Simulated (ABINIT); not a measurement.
CrB2 in ABINIT: the effect of Hubbard term

Crystal: CrB2.

```
Cr B
1.0
     2.97000    0.00000    0.00000
    -1.48500    2.57210    0.00000
     0.00000    0.00000    3.07000
Cr B
1 2
Cartesian
  0.0000 0.0000 0.0000
  1.4850 0.8574 1.5350
  0.0000 1.7147 1.5350
```

Alike in all runs:

| Item | Value |
| --- | --- |
| Program | ABINIT 10.8.3 (patched build) |
| Task | single point |
| Functional | LDA |
| Potentials or basis | JTH PAW PBE v2.0 |
| Cutoff | 626 eV |
| k mesh | 10 × 10 × 9 |
| Occupations | fermi-dirac, width 0.05 eV |
| Spin | collinear spin, ferromagnetic start |
| Starting moments | [3.0, 0.0, 0.0] μB |
| Double counting (usepawu) | 1 |
| Fine-grid cutoff | 1224.51 eV |

| Hubbard term | pressure (GPa) | moment (μB) |
| --- | --- | --- |
| Cr d U = 0 eV | ? | ? |
| Cr d U = 2 eV | -7.6 | 1.98 |
| Cr d U = 4 eV | -0.4 | 2.27 |
| Cr d U = 6 eV | 7.5 | 2.51 |
| Cr d U = 8 eV | 15.0 | 2.72 |

Question: What does the run with Hubbard term Cr d U = 0 eV give?

Answer: Pressure -18.8 GPa; moment 0.87 μB.

Worked out: A straight line through the other rows of the pressure, of slope 3.78 GPa per eV, extrapolates to -15.3 GPa, against the run's -18.8. A parabola through the other rows of the moment, of slope 0.173 μB per eV there, extrapolates to 1.66 μB, against the run's 0.87.

Caveats: the PAW data sets were made with another functional, which shifts forces and pressure a little; a cell with one magnetic atom can't hold antiferromagnetic order, which such compounds often take; the U is typed as a test and isn't derived for this compound; the atomic spheres overlap.

Time and hardware: 5 timed runs behind this (LDA+U single point; inputs of 3 atoms) took 91 to 95 s of wall time each (median 94 s), on one thread of Arm Neoverse V1. Launch command: `abinit run.abi > log 2>&1`. The hosts were shared, so the times are rough.
